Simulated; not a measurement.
**HF: convergence and cost**

An exercise on one series of results from a longer session: the logs are not shown, and one member is left open.

Method: DFT PBE, scalar-relativistic, plane waves, PAW for the base; runs at other levels say so in their headings and inputs.

### The structure to begin with

Symmetry: Cmc2_1, No. 36, orthorhombic system. Conventional cell: a = 3.338 Å, b = 4.464 Å, c = 5.181 Å, α = 90.00°, β = 90.00°, γ = 90.00°. H (site symmetry m) has 1 F at 0.95 Å as nearest neighbours. F (site symmetry m) is surrounded by 1 H at 0.95 Å.

Structure file:

```cif
data_structure
_symmetry_space_group_name_H-M 'Cmc2_1'
_symmetry_Int_Tables_number 36
_cell_length_a 3.3375
_cell_length_b 4.4640
_cell_length_c 5.1810
_cell_angle_alpha 90.000
_cell_angle_beta 90.000
_cell_angle_gamma 90.000
_cell_volume 77.19
loop_
_atom_site_label
_atom_site_type_symbol
_atom_site_symmetry_multiplicity
_atom_site_Wyckoff_symbol
_atom_site_fract_x
_atom_site_fract_y
_atom_site_fract_z
_atom_site_occupancy
H1 H 4 a 0.50000 0.05223 0.54424 1
F1 F 4 a 0.50000 0.24691 0.61776 1
```

The structure comes from the Materials Project (structure only); it is used as listed.

The first run:

File input.yaml:

```yaml
crystal:
  lattice:
    - [1.66877, -2.231992, 0.0]
    - [1.66877, 2.231992, 0.0]
    - [0.0, 0.0, 5.18096]
  atoms:
    - { symbol: H, position: [0.552231, 0.447769, 0.455764] }
    - { symbol: H, position: [0.447769, 0.552231, 0.955764] }
    - { symbol: F, position: [0.746914, 0.253086, 0.382236] }
    - { symbol: F, position: [0.253086, 0.746914, 0.882236] }
basis:
  ecutwfc: 420
kpoints:
  mp_grid: { grid: [6, 6, 4] }
hamiltonian:
  xc: pbe
scf:
  occupations: { method: gaussian, width: 0.1 }
output:
  forces: true
  stress: true
  eigenvalues: true
```

Among the steps run: Quick check of gap, pressure and forces; Base run on a denser mesh; Functional set to LDA; Functional: PBEsol; Functional: r2SCAN.

One table of the session follows, with a row left open; its other results are not shown here.

```
functional  gap on the mesh (eV)  pressure (GPa)  largest force (eV/Å)
       PBE                  6.76             0.0                 0.269
       LDA                  6.41            -3.0                 0.188
    PBEsol                     ?               ?                     ?
    r2SCAN                  7.63            -3.1                 0.748
```

**Question.** Estimate the row for PBEsol.

As computed: gap on the mesh (eV): 6.67; pressure (GPa): -1.0; largest force (eV/Å): 0.131. In the column «gap on the mesh (eV)» it lies between LDA (6.41) and PBE (6.76).

Wall-clock times with 4 atoms in the input, where recorded: PBE single point (2 runs), 0.86 to 2.2 s each; LDA single point, 1.7 s; PBEsol single point, 1.7 s; r2SCAN single point, 4.1 s; PBE single point with spin-orbit coupling, 9.7 s. They ran on 2 threads (processor not recorded). This isn't a like-for-like benchmark. The program was a development build.
